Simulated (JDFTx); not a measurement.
## HgS under changes of volume

One of the cells (25.047 Å³/atom); the others are scaled copies at fixed shape and fractional positions:

```
Hg S
1.0
     0.00000    2.92585    2.92585
     2.92585    0.00000    2.92585
     2.92585    2.92585    0.00000
Hg S
1 1
Direct
  0.00000 0.00000 0.00000
  0.75000 0.75000 0.75000
```

Measurements of this composition are mostly on another form, of space group No. 152.

```yaml
Program: JDFTx 1.7.0 (patched build)
Functional: PBEsol
Potentials_or_basis: PseudoDojo-SR-PBEsol-0.4.1-standard with smoothed tails
Cutoff: 898 eV
Density_cutoff: 7184 eV
k_mesh: 8 × 8 × 8
Occupations: fermi-dirac, width 0.05 eV
Spin: no spin polarisation
```

```tsv
volume (Å³/atom)	energy over the lowest point (meV/atom)	pressure (GPa)
23.544	27.25	5.3
24.045	13.40	3.6
24.546	4.60	2.1
25.047	?	?
25.548	0.00	-0.5
26.049	3.26	-1.6
26.550	9.69	-2.5
```

Q: What does the run at 25.047 Å³/atom give?

A: Energy over the lowest point 0.30 meV/atom; pressure 0.7 GPa.

Worked out: A Birch-Murnaghan fit of order 3 (a polynomial in V^(-2/3)) to the other rows has its minimum at 25.34 Å³/atom with B0 = V·E''(V) = 60 GPa and B' = 4.9. It gives 0.30 meV/atom at 25.047 Å³/atom, against the run's 0.30, and -dE/dV = 0.7 GPa, against 0.7.

Energies are extrapolated to zero smearing.

Cost: 7 timed runs behind this (PBEsol equation of state; inputs of 2 atoms) took 65 s to 1.9 min of wall time each (median 99 s), on one thread of AMD EPYC 7R43 (Zen 3). Launch command: `jdftx -c 1 -i HgS.in -o HgS.out`. The hosts were shared with other jobs.
